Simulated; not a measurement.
Runs of the program on NiTe2 (Melonite). It takes space group P-3m1 (No. 164, trigonal). The conventional cell has a = 3.861 Å, b = 3.861 Å, c = 5.297 Å, α = 90.00°, β = 90.00°, γ = 120.00°. Te (site symmetry 3m) has 3 Ni at 2.59 Å as nearest neighbours. Around Ni (site symmetry -3m) lie 6 Te at 2.59 Å.

```csv
task,level,spin,cell,k mesh,points for each segment of the path,mesh quality,gap on the mesh (eV),pressure (GPa),moment (μB),largest force (eV/Å)
relaxation of cell and atoms,RPBE,"collinear, ferromagnetic start",relaxed,8 × 8 × 5,-,not flagged,-,0.0,0.00,-
band structure,HSE03,"collinear, ferromagnetic start",as given,4 × 4 × 3,4,coarse,none,0.2,0.42,(a)
band structure,RPBE,"collinear, ferromagnetic start",as given,8 × 8 × 5,14,not flagged,none,3.2,0.00,(b)
band structure,PBEsol,"non-collinear, ferromagnetic start, SOC",as given,6 × 6 × 4,14,not flagged,none,-3.1,0.00,0.28
```

Alike in all rows: potentials or basis built-in PAW; cutoff (eV) 420; smearing fermi-dirac 0.05 eV.

Estimate the missing entries.

(a) 0.06; (b) 0.05.

Caveats: some runs use coarse meshes; the PAW data sets come from PBE, with cores solved anew for the run's functional, which leaves a small shift of forces and pressure; the starting moments weren't kept (some runs); spin-orbit coupling is left out, which moves the levels of the heavy elements (some runs); the thresholds are loose for stress (some runs); the plane-wave basis is chosen anew once the cell has moved, so the energies of steps on either side of that aren't comparable (some runs); this functional lacks dispersion, which binds the layers, so the pressure and a relaxed spacing across them are unreliable (some runs); the magnetic or orbital state may not be the lowest (some runs).

A k mesh can miss the band edges, and rows without SOC leave out spin-orbit coupling on Te.

A gap of «none» marks a metal or a gap under the smearing width.

Wall time of the runs with 3 atoms in the input: RPBE band structure, 22 s; RPBE cell relaxation, 57 s; PBEsol band structure with spin-orbit coupling, 2.6 min; HSE03 band structure, 4.3 min. They ran on 2 threads of Intel Xeon 6975P-C (Granite Rapids) or Intel Xeon Platinum 8488C (Sapphire Rapids). Launch command: `dft run input.yaml --threads 2 --pin off --max-ram 5632MiB --backend cpu --events-out ev --progress --plain --runs-dir out`. Each time covers all that its run computed. The hosts were shared, and the program was a development build.
